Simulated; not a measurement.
The system is GaAs.

```
As Ga
1.0
     3.94776   -0.00882   -0.11358
    -1.98152    3.46213    0.04580
    -0.18731   -0.02093    6.66965
As Ga
2 2
Direct
  0.66667 0.33333 0.87402
  0.33333 0.66667 0.37402
  0.66667 0.33333 0.49998
  0.33333 0.66667 0.99998
```

The cell comes from a database or a generator and needn't be the stable form of this composition.

The cell isn't the ideal one: cell strained at random at fixed volume.

Below is the output of the program for this cell. Logs are shortened: lines on timing, memory, paths and dates and some standing lists are left out, and cuts for length are marked.

```text
Warning: RAYON_NUM_THREADS=2 ignored (pool sized by the plan → 2); use --threads N
The last accepted step is kept in <dir> (removed where the run ends without a failure and the disk answers)
LAPW: plane waves up to 10.127 Å⁻¹, error target 5.0e-4 eV per atom; small_component_spin mean_spin; Ga in spheres of 1.166 Å, 21 of its electrons in bands, Dirac shells []; As in spheres of 1.153 Å, 23 of its electrons in bands, Dirac shells [] (how accurate: hamiltonian.pseudopotentials.lapw.basis_error, Limitations)
Engine: dft, aarch64-unknown-linux-gnu
Pseudopotentials: kind: all_electron
Pseudopotential: As, LAPW, valence charge 23, lapw/all_electron/scalar/gaussian/As, Koelling and Harmon's equation, gaussian nucleus
Pseudopotential: Ga, LAPW, valence charge 21, lapw/all_electron/scalar/gaussian/Ga, Koelling and Harmon's equation, gaussian nucleus
Functional definition: BLYP
  parameter beta = 0.0042
  parameter a = 0.04918
  parameter b = 0.132
  parameter c = 0.2533
  parameter d = 0.349
  exchange = b88_x(beta = beta)
  correlation = lyp_c(a = a, b = b, c = c, d = d)
Crystal: 4 atoms, lattice volume = 90.968 Å³
Basis set: ecut = 390.73813941248284 eV, 1605 PW (Γ), exchange–correlation at level 2
Bands: 54, of which v1, the nominal top of the filled ones, is band 44 counted from 1 (43 counted from 0)
Symmetry: 1 space group operations
Space group: P1 (ITA 1), of the structure as read, at distance tolerance 4.5e-5 Å
Magnetic group: BNS 1.1 (UNI 1), of the structure as read, at distance tolerance 4.5e-5 Å
k-points: 56 of 108 (time reversal used)
Non-local potential: As, projectors of the file, none
Non-local potential: Ga, projectors of the file, none
Initial density: superposition of atomic densities (chi_scale 0.1, normalization cell)
Starting moments: Σ|m| = 1 μB on 2 of 4 sites
Initial wavefunctions: plane waves of lowest kinetic energy (no species holds an atomic orbital)
Functional: x = b88, c = lyp
[... 50 lines left out ...]
preconditioner: auto → Resta (q_TF=auto, 2.713 Å⁻¹)  ε∞=3.0  [insulator: Δε(μ)=0.247 eV  Ē_g=16.414 eV  σ=0.050 eV  W_gap=0.84  n_scr=34 (ndim 8)  ℏωp=23.4 eV  f_vac=0.204  D(μ)=0.06/eV (n_scr^D=0)  ε∞_Penn≈3.0]
spin=Collinear: Resta preconditioning applied to the charge; magnetization (m = ρ↑ − ρ↓) channel mixes plain (no charge-response kernel on spin).
SCF iter   2: F=-228889.739794 eV  HF=-228889.739794 eV  |F-HF|=2.45e-8  |Δ(HF+E_count)|=   1.36e-8  Δρ=2.40e-6 (↑2.40e-6 ↓2.40e-6)  dr2=2.41e-8  dr2_m=5.05e-17  M=0.000 μB ∫|m|=0.000 μB  ethr=4.25e-11  ⟨swp⟩=2.0  Hψ=16466  notcnv=0
the starting moments were not kept: the SCF closed with an absolute magnetisation of 9.1e-9 μB, where they sum to 1 μB in size (2 sites). That is at most 0.1 of that sum. Measured as dr2_m measures the in/out step, that magnetisation stands 2.8e-18 eV from none, at or under the dr2_threshold of 2.5e-8 eV: it is no larger than a step whose dr2_m would equal this threshold.
SCF 4 converged in 2 iterations: F = -228889.739794 eV  dr2 = 2.41e-8
relax step   4: F+E_penalty+E_count = -228889.73979378 eV  Δ(F+E_penalty+E_count) = -4.104e-9 eV  max|allowed force component| = 2.102e-3 eV/Å  Δτ_max = 0.0000 Å  (2 SCF iters, accepted)
SCF converged after 2 iterations
Magnetization: 0.0000 μB (44.0000 up, 44.0000 down)
Absolute magnetization: 0.0000 μB (∫|ρ↑−ρ↓|)
Spin contamination: 0.0000 ħ² per cell (⟨S²⟩ above its minimum at these occupations)
Per-site moments (μB) at R_I (Å): [(1.2076615263367785e-9, 1.1529041238487685), (1.2567173968136558e-9, 1.1529041238487685), (-9.421103897011562e-10, 1.1657548770369652), (-9.041887238936397e-10, 1.1657548770369652)]
Free energy (F): -228889.739794 eV
Harris-Foulkes:  -228889.739794 eV  (|F-HF|=2.45e-8)
Internal energy: -228889.739171 eV  (E = F + TS)
E sigma→0 (E₀):  -228889.739483 eV
Entropy (-TS):   -0.000622 eV (-0.156 meV/atom)
Fermi energy:    9.942351 eV
--- Per-component energies (eV) ---
  E_band       = -4213.055559
  E_kinetic    = 233742.326849
  E_xc         = -8726.783250
  E_electrostatic = -453905.282770  (all electrons and nuclei)
  E_smearing   = -0.000622  (= −TS)
  E_closure    = 0.000000  (closes the sum)
  E_atoms      = -228876.122658  (free atoms, spherical and without spin; not in F)
  Σ components = -228889.739794   (vs F -228889.739794, Δ=0.00e0)
  Basis errors (estimates in eV, not in F): energy 2.4e-4 per atom: plane waves 2.3e-4 (1.3e-4 summed), levels above the bands 4.0e-70, relativity 9.6e-8, radial functions 1.7e-5, core shells 1.0e-10; eigenvalues (radial functions only) 8.4e-8; not estimated: angular momenta, meshes, grids; target (lapw.basis_error) 5.0e-4; muffin-tin radii Ga 1.166 Å, As 1.153 Å
--- Forces (eV/Å), atoms counted from 1 ---
  atom   1  As    -0.00210294    -0.00165505     0.00035142
  atom   2  As    -0.00111002     0.00101060    -0.00064977
  atom   3  Ga     0.00125527    -0.00072042     0.00061801
  atom   4  Ga     0.00195351     0.00136472    -0.00031948
  max |Σ_I F_I| component: 4.18e-6 eV/Å
--- Stress (GPa, compression-positive) ---
        7.458789       0.165031       1.790787
        0.165031       6.669899       0.193640
        1.790787       0.193640       4.987300
  P = ⅓ Tr σ = 6.3720 GPa (63.720 kbar)
--- Relaxed structure (4 steps of the walk, 4 accepted, 0 SCFs on fresh bases) ---
  F+E_penalty+E_count = -228889.73979378 eV   max|allowed force component| = 2.102e-3 eV/Å
  atoms:
    - { symbol: As, position: [0.6591775708430496, 0.3288852944174278, 0.8723795225671674] }
    - { symbol: As, position: [0.3322565181888722, 0.6700537967724682, 0.37249878589355145] }
    - { symbol: Ga, position: [0.6716232693628896, 0.33471405928855313, 0.501572296701154] }
    - { symbol: Ga, position: [0.33694264160518833, 0.6663468495215508, 1.0015493948381269] }
```

Problem. Write the input and the command behind it.

Solution. Relaxation of the atoms with BLYP, collinear spin, ferromagnetic start. The files as run (others can give the same):

input.yaml
```yaml
crystal:
  lattice:
    - [3.947765, -0.008824, -0.113576]
    - [-1.981525, 3.462132, 0.045796]
    - [-0.187307, -0.020932, 6.669651]
  atoms:
    - { symbol: As, position: [0.6666666667, 0.3333333333, 0.8740159], spin: 0.5 }
    - { symbol: As, position: [0.3333333333, 0.6666666667, 0.3740159], spin: 0.5 }
    - { symbol: Ga, position: [0.6666666667, 0.3333333333, 0.4999841] }
    - { symbol: Ga, position: [0.3333333333, 0.6666666667, 0.9999841] }
kpoints:
  mp_grid: { grid: [6, 6, 3] }
scf:
  occupations: { method: fermi_dirac, width: 0.05 }
hamiltonian:
  xc: blyp
  pseudopotentials: { kind: all_electron, lapw: { basis_error: 0.0005 } }
magnetization:
  spin_polarized: true
output:
  forces: true
  stress: true
relax:
  f_tol: 0.005
  max_steps: 60
```

Potentials or basis: all-electron LAPW, scalar-relativistic.
Run with:
```sh
$ dft run input.yaml --threads 2 --pin off --max-ram 6144MiB --backend cpu --events-out ev --progress --plain --runs-dir out
```

Caveat: the starting moments weren't kept.

The BLYP relaxation behind this (4 atoms in its input) took 7.3 min (wall time) on 2 threads of Arm Neoverse V2, with a peak memory of 1.2 GiB. The host was shared, so the time is rough. The program was a development build.
